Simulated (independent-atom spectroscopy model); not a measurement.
YHO₂: core-loss edges

Material: YHO₂, density 4.597 g/cm³ (from a DFT-relaxed cell). Simulated for a thin specimen: atoms × partial cross section (first Born approximation, Dirac-Hartree-Slater continuum), single scattering, no white lines or giant resonances. Listed are K, p, d and f edges from 35 to 3200 eV; where a pair is split by more than 0.35 of the window only the lower edge is given, and overlap of windows is ignored.

Conditions: 300 keV beam, collection semi-angle 20 mrad, window 100 eV.

```
edge (eV)  assignment  relative intensity  cross section (b)
      156      Y M4,5               100.0              44500
      299      Y M2,3                11.3               5030
      532         O K                 7.2               1610
     2080        Y L3                0.35                157
```

Q: How do the shares of the listed intensity compare with the atomic fractions?

A: Y: 93.9 % of the intensity, 25.0 % of the atoms; O: 6.1 % of the intensity, 50.0 % of the atoms. Partial cross sections fall steeply with edge energy. No peak is listed for H (not excited, outside the range or under the cut).
